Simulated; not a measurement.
# Band structure of ZrPt

```
CELL_PARAMETERS angstrom
3.31000 0.00000 0.00000
0.00000 3.31000 0.00000
0.00000 0.00000 3.31000
ATOMIC_POSITIONS crystal
Zr 0.50000 0.50000 0.50000
Pt 0.00000 0.00000 0.00000
```

Atoms are numbered in the order listed.

The cell comes from COD entry 1523369, which wasn't checked; take it as a given geometry.

Spin–orbit coupling is left out, though it moves levels of the heavy atoms by tenths of an eV or more.

Method: DFT, PBE, all-electron LAPW, scalar-relativistic.

Settings: a Γ-centred 11×11×11 k mesh, Fermi–Dirac smearing of 0.08 eV, basis error target 0.25 meV/atom, no spin polarisation.

Points in fractions of the reciprocal vectors of this cell: Γ (0, 0, 0), X (0, 0.5, 0), M (0.5, 0.5, 0), R (0.5, 0.5, 0.5). The path joins them by straight lines in the order Γ–X–M–Γ–R–X–R–M; legs that retrace an earlier one aren't tabulated. Energies are in eV from the Fermi level.

Question: Is there a gap?

Answer: none: bands cross the Fermi level, a metal.

Question: List the levels between -5 and 5 eV at the symmetry points.

Answer: 
Γ: -3.25 (×3), 0.87 (×2), 4.01 (×3)
X: -4.59, -3.91, -3.42 (×2), -2.76, -1.29, -1.16, 0.54 (×2), 2.89, 4.93
M: -4.42 (×2), -1.85, -1.35, 0.52 (×2), 1.54, 3.92 (×2), 4.40
R: -4.25 (×3), -2.52 (×3), -1.79 (×2), 2.13, 4.55 (×2)

The run behind this (2 atoms in its input) took 67 s on one thread of Intel Xeon Platinum 8175M (Skylake/Cascade Lake), with a peak memory of 0.52 GiB. Command: `dft run input.yaml --threads 1 --pin off --max-ram 2048MiB --backend cpu --events-out ev --progress --plain --runs-dir out`. The host was shared, and the program was a development build.
